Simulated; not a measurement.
**Trial inputs on InAs**

The reference input for the program (plane-wave DFT with PAW):

```yaml
crystal:
  lattice:
    - [0.0, 2.877304, 2.877304]
    - [2.877304, 0.0, 2.877304]
    - [2.877304, 2.877304, 0.0]
  atoms:
    - { symbol: In, position: [0.5, 0.5, 0.5] }
    - { symbol: As, position: [0.0, 0.0, 0.0] }
basis:
  ecutwfc: 420
kpoints:
  mp_grid: { grid: [4, 4, 4] }
hamiltonian:
  xc: pbe
scf:
  occupations: { method: gaussian, width: 0.1 }
output:
  forces: true
  stress: true
  eigenvalues: true
```

Command:

```bash
dft run input.yaml --threads 1 --pin off --max-ram 1331MiB --backend cpu --events-out ev --progress --plain --runs-dir out
```

The run converges in 6 SCF iterations on 8 irreducible k-points: pressure 0.74 GPa, no gap.

The inputs are trials, many of them unsound on purpose. Their numbers show the effect of the settings and aren't properties of the material. Each trial's input is given as a difference from the reference's; energies are extrapolated to zero smearing where there is one, and pressure is positive in compression. Charged cells sit in a uniform background, and their pressures hang on that convention.

Trial 1:

```diff
 hamiltonian:
-  xc: pbe
+  xc: rpbe
+  dispersion: d4
```

The run converges in 7 SCF iterations on 8 irreducible k-points: pressure -2.55 GPa, no gap.

Trial 2:

```diff
 hamiltonian:
-  xc: pbe
+  xc: pbesol
+  dispersion: d4
```

The run converges in 6 SCF iterations on 8 irreducible k-points: pressure -3.97 GPa, no gap.

Trial 3:

```diff
 basis:
+  precision: f64
 kpoints:
-  mp_grid: { grid: [4, 4, 4] }
+  mp_grid: { grid: [2, 2, 2], shift: [0.03, 0.21, 0.44] }
 hamiltonian:
-  xc: pbe
+  xc: pw92
+  hubbard: { sites: [{ species: In, l: d, u_eff: 3.9 }] }
 scf:
+  convergence: { dr2_threshold: "1e-10 eV" }
```

The run converges in 8 SCF iterations on 8 irreducible k-points: pressure -5.28 GPa, no gap. It warns that the count of filled bands differs between k-points; that the mesh lowers the symmetry. Under a U the state reached may not be the lowest.

Trial 4:

```diff
 hamiltonian:
-  xc: pbe
+  xc: rpbe
 scf:
-  occupations: { method: gaussian, width: 0.1 }
+  occupations: { method: cold, width: 0.014 }
```

The run converges in 8 SCF iterations on 8 irreducible k-points: pressure 2.35 GPa, no gap.

Trial 5:

```diff
+total_charge: -0.1
 hamiltonian:
+  hubbard:
+    sites: [{ species: In, l: d, u_eff: 1.6 }]
+    projectors: ortho-atomic
```

The run converges in 7 SCF iterations on 8 irreducible k-points: pressure 0.74 GPa (with the neutralising background of the charged cell), no gap. It warns that the count of filled bands differs between k-points.

Trial 6:

```diff
 kpoints:
-  mp_grid: { grid: [4, 4, 4] }
+  mp_grid: { kspacing: 1.0 }
 scf:
+  lower_state_search: "on"
+  max_iter: 72
```

The program refuses the input:

```text
Error: YAML parse error: error: line 17 column 3: unknown variant `on`, expected one of off, light, standard, full
```

Next try, with these keys changed back:

```diff
 scf:
-  lower_state_search: "on"
```

The run converges in 8 SCF iterations on 3 irreducible k-points: energy 573 meV per atom above the reference, pressure 11.48 GPa, no gap.

Trial 7:

```diff
 crystal:
   atoms:
-    - { symbol: In, position: [0.5, 0.5, 0.5] }
+    - { symbol: In, position: [0.5, 0.5, 0.5], spin: 0.5 }
 basis:
-  ecutwfc: 420
+  ecutwfc: 290
 kpoints:
-  mp_grid: { grid: [4, 4, 4] }
+  mp_grid: { grid: [2, 2, 2] }
 scf:
+  lower_state_search: "off"
+  mixing: { preconditioner: none }
+  initial_density: { chi_scale: 0, normalization: atom }
+  eigensolver: { real_solve: false }
+  max_iter: 89
 output:
-  forces: true
+  forces: false
+  populations: true
+magnetization:
+  spin_polarized: true
```

The run converges in 12 SCF iterations on 3 irreducible k-points: energy 599 meV per atom above the reference, pressure 11.53 GPa, no gap, cell moment 1.00 μB. It warns that the cutoff lies under the recommended one, 420 eV for these potentials.

Trial 8:

```diff
 kpoints:
-  mp_grid: { grid: [4, 4, 4] }
+  mp_grid: { grid: [1, 1, 2] }
```

The run converges in 9 SCF iterations on 2 irreducible k-points: energy 3.90 eV per atom above the reference, pressure 41.10 GPa, no gap. It warns that the mesh lowers the symmetry.

Time and hardware: 9 of the runs behind this (inputs of 2 atoms) took 3.9 to 8.7 s of wall time each (median 5.1 s), on one thread (processor not recorded). For example: PBE single point (4 runs), 3.9 to 5.8 s each; RPBE+D4 single point, 4.8 s; RPBE single point, 5.1 s; PBEsol+D4 single point, 5.5 s; PBE+U single point, 6 s. The times give a sense of scale, and aren't a controlled comparison. The program was a development build.
